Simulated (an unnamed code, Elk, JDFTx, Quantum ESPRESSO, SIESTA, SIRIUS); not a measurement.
**LiF: programs and potentials compared**

```
F Li
1.0
     0.00000    2.01400    2.01400
     2.01400    0.00000    2.01400
     2.01400    2.01400    0.00000
F Li
1 1
Direct
  0.50000 0.50000 0.50000
  0.00000 0.00000 0.00000
```

Alike in all runs: task equation of state; functional PBEsol; k mesh 11 × 11 × 11; occupations fermi-dirac, width 0.05 eV; no spin polarisation; no spin-orbit coupling.

| program and potentials | plane-wave cutoff (eV) | notes | equilibrium volume (Å³/atom) | bulk modulus (GPa) |
| --- | --- | --- | --- | --- |
| SIESTA, files PseudoDojo sr-pbesol-0.4.1-standard, DZP (energy shift 0.003 Ry; two zetas on semicore shells) | - | atomic basis | 8.07 | 72.4 |
| Elk, all-electron APW+lo, large basis | - | - | 8.03 | 72.5 |
| SIRIUS, all-electron FP-LAPW, apw+lo standard | - | - | 8.01 | 72.4 |
| JDFTx, PseudoDojo-SR-PBEsol-0.4.1-standard with smoothed tails | 1143 | - | 8.01 | 73.0 |
| unnamed code, all-electron LAPW, scalar-relativistic | - | - | 8.03 | 72.6 |
| Quantum ESPRESSO, PseudoDojo 0.4.1 SR PBEsol standard | 1143 | - | 8.01 | 72.9 |

The equilibrium volume spans 8.01 (SIRIUS, all-electron FP-LAPW, apw+lo standard) to 8.07 Å³/atom (SIESTA, files PseudoDojo sr-pbesol-0.4.1-standard, DZP (energy shift 0.003 Ry; two zetas on semicore shells)), with all-electron results at 8.01 to 8.03. The bulk modulus spans 72.4 (SIRIUS, all-electron FP-LAPW, apw+lo standard) to 73.0 GPa (JDFTx, PseudoDojo-SR-PBEsol-0.4.1-standard with smoothed tails), with all-electron results at 72.4 to 72.6. Rows in atomic bases carry the error of their basis and grid, which can be large.

Differences between rows come from potentials, basis sets and numerical settings, since the functional is the same but for its coding. Runs on potential files found faulty are left out.

Wall times with 2 atoms in the input, where recorded: PBEsol equation of state in the unnamed code, 31 s on one thread. Each time covers all that its run computed. The hosts were shared, so the times are rough. The unnamed code was a development build. Quantum ESPRESSO was version 7.5.
